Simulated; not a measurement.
The system is Li2FeS2.

```
Fe S Li
1.0
    -1.69477    2.32935    5.51885
     1.69477   -2.32935    5.51885
     1.69477    2.32935   -5.51885
Fe S Li
1 2 2
Direct
  0.00000 0.00000 0.00000
  0.13619 0.63619 0.50000
  0.86381 0.36381 0.50000
  0.30159 0.30159 0.00000
  0.69841 0.69841 0.00000
```

The cell comes from a database or a generator and needn't be the stable form of this composition.

Base run:

- Program: an electronic-structure code
- Functional: PBE
- Potentials or basis: built-in PAW
- Cutoff: 420 eV (not typed: the program's choice for these potentials)
- k mesh: 8 × 8 × 8
- Occupations: fermi-dirac, width 0.05 eV
- Spin: collinear spin, ferromagnetic start
- Starting moments: [3.0, 0.0, 0.0, 0.0, 0.0] μB
- Fixed moment: 3 μB

Its results: pressure 3.6 GPa; site moments Fe +2.61; S +0.05; Li +0.01 μB; largest force 0.844 eV/Å.

Q: The run is repeated on the same cell with these changes: fixed moment from 3 μB to 3.8 μB; moments at the start from [3.0, 0.0, 0.0, 0.0, 0.0] to [3.8, 0.0, 0.0, 0.0, 0.0]. What comes out?

A: Pressure 6.4 GPa; site moments Fe +3.07; S +0.13; Li +0.02 μB; largest force 1.582 eV/Å.

Caveats: the total moment is fixed, so each spin has its own Fermi level; a cell with one magnetic atom can't hold antiferromagnetic order, which such compounds often take; the thresholds are loose for stress; forces of over 1 eV/Å show positions far from the minimum, so gaps and moduli don't describe the material at rest (some runs).

Cost: of two timed runs behind this (PBE single point; inputs of 5 atoms), the shorter needed 17 s of wall time and the longer 20 s, on 2 threads of Arm Neoverse V1. Launch command: `dft run input.yaml --threads 2 --pin off --max-ram 5632MiB --backend cpu --events-out ev --progress --plain --runs-dir out`. The hosts were shared, so the times are rough. The program was a development build.
